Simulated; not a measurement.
Gd8Co7Si8 with scf.occupations, scf.max_iter changed

Computed with a plane-wave PAW code (scalar-relativistic, PAW set soft_2): PBEsol, collinear spin, 420 eV cutoff, k-mesh 3×3×3. These are the settings of the reference run.

Cell:

```
cell
1.0
    -7.8014    0.0000    0.0000
     0.0000    7.8014    0.0000
     3.9007   -3.9007   -6.7285
Co Gd Si
7 8 8
Direct
  0.9998 0.9996 0.9976
  0.5021 0.5020 0.0025
  0.5010 0.0007 0.0000
  0.2583 0.2435 0.0000
  0.2583 0.7581 0.0000
  0.7437 0.2435 0.0000
  0.7437 0.7581 0.0000
  0.8407 0.0931 0.6795
  0.8407 0.5879 0.6795
  0.3410 0.0975 0.6802
  0.3410 0.5842 0.6800
  0.9175 0.1608 0.3200
  0.9138 0.6610 0.3205
  0.4044 0.1607 0.3199
  0.4086 0.6611 0.3206
  0.0791 0.8175 0.1563
  0.0792 0.3404 0.1564
  0.5966 0.8497 0.1913
  0.5966 0.3431 0.1913
  0.1586 0.9051 0.8087
  0.1613 0.4227 0.8438
  0.6521 0.9052 0.8088
  0.6842 0.4226 0.8437
```

The reference run of this cell is solved again as a single point with these keys changed:

| key | reference run | changed run |
| --- | --- | --- |
| scf.occupations | {method: gaussian, width: 0.05} | {method: methfessel_paxton, width: 2.0} |
| scf.max_iter | not typed | 75 |

Task: Does this change matter?

Result: 

```
                                    quantity  reference run  changed run
energy, changed less reference (meV an atom)              0         88.1
                        largest force (eV/Å)           0.02         0.34
                        gap on the mesh (eV)           0.00         0.00
                     moment of the cell (μB)          57.98        58.72
```

The energy moves by 88 meV an atom (2.03 eV for the cell). It took 42 iterations. The change was made on purpose as a fault (a smearing of electronvolts); the changed values aren't properties of Gd8Co7Si8.

Caveats: the reference run: Gd without a U keeps its half-filled shell, but its 4f levels lie too near the Fermi level; the reference run: open f or d shells may hold a state above the lowest; a single point, atoms not relaxed again.

Cost: 4 timed runs behind this (inputs of 6 to 24 atoms) took 14 s to 3 min of wall time each, on 8 threads of Intel Xeon 6975P-C (Granite Rapids). Among them: PBEsol single point (24 atoms), 14 s; PBEsol cell relaxation (6 atoms), 59 s; PBEsol relaxation (23 atoms), 3 min. Launch command: `dft run input.yaml --threads 8 --pin off --max-ram 14336MiB --backend cpu --events-out ev --progress --plain --runs-dir out`. The times give a sense of scale, and aren't a controlled comparison. The hosts were shared, and the program was a development build.
